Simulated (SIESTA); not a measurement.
# SiO2 in SIESTA: the effect of functional

Crystal: SiO2.

```
CELL_PARAMETERS angstrom
4.23317 0.00000 0.00000
0.00000 4.23317 0.00000
0.00000 0.00000 2.69349
ATOMIC_POSITIONS crystal
Si 0.00000 0.00000 0.00000
Si 0.50000 0.50000 0.50000
O 0.80684 0.19316 0.50000
O 0.30684 0.30684 0.00000
O 0.19316 0.80684 0.50000
O 0.69316 0.69316 0.00000
```

The cell comes from a database or a generator and needn't be the stable form of this composition.

Alike in all runs:

```yaml
Program: SIESTA 5.4.2
Task: band structure
Basis: DZP (energy shift 0.003 Ry)
Grid_cutoff: 800 Ry
Energy_shift: 0.003 Ry
k_mesh: 6 × 6 × 10
Occupations: fermi-dirac, width 0.05 eV
Spin: no spin polarisation
```

```tsv
functional	potentials or basis	gap on the mesh (eV)	pressure (GPa)
PBE	PseudoDojo 0.4 standard (PBE files)	?	?
LDA	PseudoDojo 0.4 standard (LDA files)	4.95	-12.4
PBEsol	PseudoDojo 0.4 standard (PBEsol files)	4.90	-4.3
```

Q: What does the run with functional PBE give?

A: gap on the mesh 4.94 eV; pressure 2.4 GPa.

Caveats: the basis of atomic orbitals isn't converged, which shifts pressures, moduli and gaps.

Wall-clock times with 6 atoms in the input: PBEsol band structure, 2.4 min; PBE band structure, 2.5 min; LDA band structure, 2.5 min. They ran on one thread of Arm Neoverse V1. The times give a sense of scale, and aren't a controlled comparison. The hosts were shared with other jobs, which can slow a run.
